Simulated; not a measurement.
## FeB$_{4}$ (Pnnm)

The calculation used DFT PBEsol, scalar-relativistic, plane waves, PAW.

Settings: cutoff 420 eV, Γ-centred mesh 8×8×12 on the computed 10-atom cell, Gaussian smearing of 0.10 eV; no spin polarisation.

The structure is relaxed at this level of theory with its symmetry kept. Whether it is the stable form of this composition wasn't checked.

```xyz
10
Lattice="4.4641 0.0000 0.0000 0.0000 5.2593 0.0000 0.0000 0.0000 2.9902" Properties=species:S:1:pos:R:3 pbc="T T T"
Fe    0.0000    0.0000    0.0000
Fe    2.2321    2.6297    1.4951
B     1.1181    1.6439    0.0000
B     3.3460    3.6154    0.0000
B     3.3502    0.9858    1.4951
B     1.1139    4.2735    1.4951
B     1.5091    0.6663    1.4951
B     2.9550    4.5930    1.4951
B     3.7411    1.9633    0.0000
B     0.7230    3.2960    0.0000
```

| Quantity | Value |
| --- | --- |
| Space group | Pnnm (No. 58) |
| Volume per atom | 7.02 Å³ |
| Formation energy from the elements' standard states (uncorrected) | -0.229 eV/atom |
| Kohn–Sham band gap | none (metal) |
| Density of states at the Fermi level | 4.17 states/eV per cell |
| Löwdin character within 0.5 eV of the Fermi level | Fe 3d 52 %, B 2p 43 % |
| Bulk modulus | 282 GPa |
| Its pressure derivative | 3.9 |
| Bader charges (e) | Fe (2 in the cell) 0.39, B (4 in the cell) -0.17, B (4 in the cell) -0.03 |

Spin polarisation was left out, and a magnetic state may lie lower.

A ferromagnetic start lost its moments in a first run, so spin was left out; other magnetic orders weren't tried.

Cost: 6 runs of about 16 core-minutes in all, on Arm Neoverse V2 (shared hosts).